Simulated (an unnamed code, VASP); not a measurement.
# TaS2 in VASP and in the unnamed code

Contents of INCAR:

```
PREC     = Accurate       # precision mode
ENCUT    = 520            # plane-wave cutoff, eV
EDIFF    = 1E-6           # SCF threshold, eV
ISMEAR   = 0              # smearing method
SIGMA    = 0.022          # smearing width, eV
LREAL    = False          # projectors in reciprocal space
LASPH    = True           # aspherical terms in the spheres
NELM     = 80             # most SCF steps
ALGO     = Fast           # electronic algorithm
ISIF     = 2              # what is computed and relaxed
LWAVE    = False          # write WAVECAR
LCHARG   = False          # write CHGCAR
GGA      = PE             # functional
NBANDS   = 18             # bands
```

The input KPOINTS:

```
regular mesh
0
Gamma
  9 9 5
```

The input POSCAR:

```
TaS2
1.0
    3.3500000000      0.0000000000      0.0000000000
   -1.6750000000      2.9011851027      0.0000000000
    0.0000000000      0.0000000000      5.8600000000
Ta S
1 2
Direct
    0.0000000000      0.0000000000      0.0000000000
    0.6666666667      0.3333333333      0.7500000000
    0.3333333333      0.6666666667      0.2500000000
```

File input.yaml:

```yaml
crystal:
  lattice:
    - [3.35, 0.0, 0.0]
    - [-1.675, 2.9011851027, 0.0]
    - [0.0, 0.0, 5.86]
  atoms:
    - { symbol: Ta, position: [0.0, 0.0, 0.0] }
    - { symbol: S, position: [0.6666666667, 0.3333333333, 0.75] }
    - { symbol: S, position: [0.3333333333, 0.6666666667, 0.25] }
hamiltonian:
  xc: pbe
  pseudopotentials: { kind: paw }
kpoints:
  mp_grid: { grid: [9, 9, 5] }
scf:
  occupations: { method: gaussian, width: 0.022 }
output:
  forces: true
  stress: true
  eigenvalues: true
  write_density: true
  write_potential: true
  elf: true
  volumetric_format: npy
```

Alike in both runs: task single point; functional PBE; k mesh 9 × 9 × 5; occupations gaussian, width 0.022 eV; no spin polarisation.

|  | VASP | unnamed code |
| --- | --- | --- |
| version | VASP 6.6.1 | unnamed code |
| potentials or method | VASP PAW PBE potentials, release 64 (Ta_pv, S) | unnamed-code PAW |
| plane-wave cutoff (eV) | 520 | 420 |
| valence electrons in the cell | 23 | 25 |

VASP gave:

```
gap on the k mesh at the Fermi level (eV)       : none
pressure (GPa)                                  : 9.1
largest component of the traceless stress (GPa) : 3.41
rms of the force components (eV/Å)              : 0.595
```

Task: What did the unnamed code give for the same quantities?

Result: gap on the k mesh at the Fermi level (eV): none; pressure (GPa): 9.1; largest component of the traceless stress (GPa): 3.35; rms of the force components (eV/Å): 0.589.

Atom by atom the forces differ by 0.006 eV/Å (rms over components). A gap of «none» marks a metal or a gap that the smearing closes. The functional is the same, so the differences come from potentials, cutoffs and numerics. The two sets of potentials don't hold the same shells in valence.

Caveats: this functional lacks dispersion, which binds the layers, so the pressure and a relaxed spacing across them are unreliable; forces of over 1 eV/Å show positions far from the minimum, so gaps and moduli don't describe the material at rest. The runs have no spin-orbit coupling, so splittings on Ta are missing.

Time and hardware:

- unnamed code: 3.8 s of wall time on 2 threads of an Intel Xeon at 2.5 GHz (Skylake/Cascade Lake), started by `dft run input.yaml --threads 2 --pin off --max-ram 5632MiB --backend cpu --events-out ev --progress --plain --runs-dir out`.

Each run was timed once on a shared host, so it is rough. A run may also have computed things that aren't shown. The unnamed code was a development build. These times show the scale of the cost.
